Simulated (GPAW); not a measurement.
A run of GPAW 26.7.0 is set up as follows.

run.py

```python
from ase.calculators.mixing import SumCalculator
from ase.filters import FrechetCellFilter
from ase.io import read, write
from ase.optimize import FIRE
from dftd3.ase import DFTD3
from gpaw import GPAW, PW

atoms = read('GaAs.xyz')

calc = GPAW(mode=PW(600),
            xc='revPBE',
            kpts={'size': (6, 6, 3), 'gamma': True},
            occupations={'name': 'fermi-dirac', 'width': 0.05},
            nbands=18,
            convergence={'density': 1e-05, 'energy': 1e-05},
            maxiter=150,
            txt='gpaw.txt')
atoms.calc = SumCalculator([calc, DFTD3(method='revpbe', damping='d3bj')])
opt = FIRE(FrechetCellFilter(atoms), trajectory='relax.traj', logfile='-')
done = opt.run(fmax=0.05, steps=40)
calc.write('gs.gpw')
write('result.traj', atoms)
print('Converged:', done)
print('Cell:', atoms.cell.cellpar().round(4))
print('Volume:', round(atoms.get_volume(), 4))
print(atoms.get_scaled_positions().round(5))
```

Contents of GaAs.xyz:

```xyz
4
Lattice="3.9935904432 0.0000000000 0.0000000000 -1.9967952216 3.4585507761 0.0000000000 0.0000000000 0.0000000000 6.5861091900" Properties=species:S:1:pos:R:3 pbc="T T T"
As     1.9967952218      1.1528502586      5.7563641512
As    -0.0000000002      2.3057005175      2.4633095562
Ga     1.9967952218      1.1528502586      3.2929498759
Ga    -0.0000000002      2.3057005175      6.5860044709
```

Potentials or basis: the program's PAW data sets (release 1.2.1) made for this functional, pw.

Command:

```sh
$ OMP_NUM_THREADS=1 python run.py
```

Predict the relaxed cell.

a = 3.996 Å, b = 3.996 Å, c = 6.589 Å, α = 90.00°, β = 90.00°, γ = 120.00°.

What does it give for the relaxed volume?

22.77 Å³/atom.

Predict the dispersion energy per atom.

-0.615 eV.

Predict the space group after relaxing (to 0.05 Å).

P6_3mc (No. 186).

Forces on the atoms (eV/Å):
```
As   0.000  0.000 -0.014
As   0.000  0.000 -0.014
Ga   0.000  0.000  0.014
Ga   0.000  0.000  0.014
```

Caveat: the real-space grid changes only in steps as the cell moves.

Run time: the revPBE+D3(BJ) cell relaxation behind this (4 atoms in its input) took 14 s of wall time on one thread of AMD EPYC 9R45 (Zen 5). The host was shared with other jobs.
